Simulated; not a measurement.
A plane-wave DFT run (scalar-relativistic PAW potentials unless the input names others): input and command.

```yaml
crystal:
  lattice:
    - [3.7303213124, 0.0, 0.0]
    - [0.0, 3.7303213124, 0.0]
    - [0.0, 0.0, 8.3897987981]
  atoms:
    - { symbol: Zr, position: [0.0, 0.5, 0.2618579048] }
    - { symbol: Zr, position: [0.5, 0.0, 0.7381420952] }
    - { symbol: Ge, position: [0.0, 0.0, 0.0] }
    - { symbol: Ge, position: [0.5, 0.5, 0.0] }
    - { symbol: Se, position: [0.0, 0.5, 0.6214103608] }
    - { symbol: Se, position: [0.5, 0.0, 0.3785896392] }
basis:
  ecutwfc: "33.1 Ry"
kpoints:
  mp_grid: { grid: [10, 10, 6] }
hamiltonian:
  xc: pbe
scf:
  occupations: { method: gaussian, width: 0.1 }
output:
  forces: true
  eigenvalues: true
  stress: true
```

```bash
dft run input.yaml --threads 1 --pin off --max-ram 2560MiB --backend cpu --events-out ev --progress --plain --runs-dir out
```

Abridged log:
```
Pseudopotentials: kind: paw
Pseudopotential: Zr, paw, valence charge 12, recommended cutoff 420 eV (normal)
Pseudopotential: Ge, paw, valence charge 14, recommended cutoff 420 eV (normal)
Pseudopotential: Se, paw, valence charge 16, recommended cutoff 420 eV (normal)
Functional definition: PBE
Crystal: 6 atoms, lattice volume = 116.747 Å³
Basis set: ecut = 450.34844237 eV, 2557 PW (Γ), exchange–correlation on 54×54×120 points (8 copies of the dense FFT grid, shifted against one another)
Bands: 51, of which v1, the nominal top of the filled ones, is band 42 counted from 1 (41 counted from 0)
Symmetry: 16 space group operations
Space group: P4/nmm (ITA 129), of the structure as read, at distance tolerance 4.9e-5 Å
k-points: 84 of 600
Initial density: superposition of atomic densities (neutral atoms: chi_scale 0, normalization atom), corrected by the library's trained network
Initial wavefunctions: pseudopotential atomic-orbital guess
Functional: x = pbe(κ = 0.804, μ = 0.21951497), c = pbe(β = 0.06672455)
SCF iter   1: F=—  HF=-27902.093899 eV  |F-HF|=—  |Δ(HF+E_count)|=         —  Δρ=3.92e-3  dr2=3.56e-2  ethr=1.77e-3  ⟨swp⟩=6.3  Hψ=16153  notcnv=0
SCF iter   2: F=—  HF=-27902.094523 eV  |F-HF|=—  |Δ(HF+E_count)|=   6.24e-4  Δρ=2.15e-3  dr2=1.27e-2  ethr=4.24e-5  ⟨swp⟩=1.0  Hψ=4957  notcnv=0
SCF iter   3: F=—  HF=-27902.095676 eV  |F-HF|=—  |Δ(HF+E_count)|=   1.15e-3  Δρ=5.74e-4  dr2=2.21e-3  ethr=1.51e-5  ⟨swp⟩=2.1  Hψ=4722  notcnv=0
SCF iter   4: F=—  HF=-27902.095466 eV  |F-HF|=—  |Δ(HF+E_count)|=   2.09e-4  Δρ=2.82e-4  dr2=3.96e-4  ethr=2.63e-6  ⟨swp⟩=2.0  Hψ=6137  notcnv=0
SCF iter   5: F=—  HF=-27902.095348 eV  |F-HF|=—  |Δ(HF+E_count)|=   1.18e-4  Δρ=1.94e-4  dr2=8.93e-5  ethr=4.72e-7  ⟨swp⟩=2.0  Hψ=6075  notcnv=0
SCF iter   6: F=—  HF=-27902.095379 eV  |F-HF|=—  |Δ(HF+E_count)|=   3.06e-5  Δρ=4.26e-5  dr2=2.55e-6  ethr=1.06e-7  ⟨swp⟩=2.0  Hψ=4977  notcnv=0
SCF iter   7: F=—  HF=-27902.095380 eV  |F-HF|=—  |Δ(HF+E_count)|=   9.52e-7  Δρ=1.23e-5  dr2=1.92e-7  ethr=3.03e-9  ⟨swp⟩=2.0  Hψ=7490  notcnv=0
SCF iter   8: F=-27902.095380 eV  HF=-27902.095380 eV  |F-HF|=2.56e-8  |Δ(HF+E_count)|=   1.07e-7  Δρ=6.85e-6  dr2=5.85e-8  ethr=1.19e-10  ⟨swp⟩=8.2  Hψ=17817  notcnv=0
SCF 1 converged in 8 iterations: F = -27902.095380 eV  dr2 = 5.85e-8
SCF converged after 8 iterations
Free energy (F): -27902.095380 eV
Harris-Foulkes:  -27902.095380 eV  (|F-HF|=2.56e-8)
Internal energy: -27902.088630 eV  (E = F + TS)
E sigma→0 (E₀):  -27902.092005 eV
Entropy (-TS):   -0.006750 eV (-1.125 meV/atom)
Fermi energy:    13.700884 eV
--- Forces (eV/Å), atoms counted from 1 ---
  atom   1  Zr     0.00000000     0.00000000    -0.00164071
  atom   2  Zr     0.00000000     0.00000000     0.00164071
  atom   3  Ge     0.00000000     0.00000000     0.00000000
  atom   4  Ge     0.00000000     0.00000000     0.00000000
  atom   5  Se     0.00000000     0.00000000     0.00399314
  atom   6  Se     0.00000000     0.00000000    -0.00399314
--- Stress (GPa, compression-positive) ---
       -0.014101       0.000000       0.000000
        0.000000      -0.014101       0.000000
        0.000000       0.000000      -0.000454
  P = ⅓ Tr σ = -0.0096 GPa (-0.096 kbar)
```

Apart from outputs and empty bands, the input differs from a reference run on usual settings in basis.ecutwfc: 420 → "33.1 Ry". The reference, at the same geometry, gave pressure -0.01 GPa, largest force 0.004 eV/Å, no gap on the mesh. This run converged in 8 SCF iterations with an energy at zero smearing 0.28 meV/atom below the reference's, pressure -0.01 GPa, largest force 0.004 eV/Å, no gap on the mesh.

Time: 36 s on 1 thread of Arm Neoverse V1 (shared host), peak memory 0.65 GiB.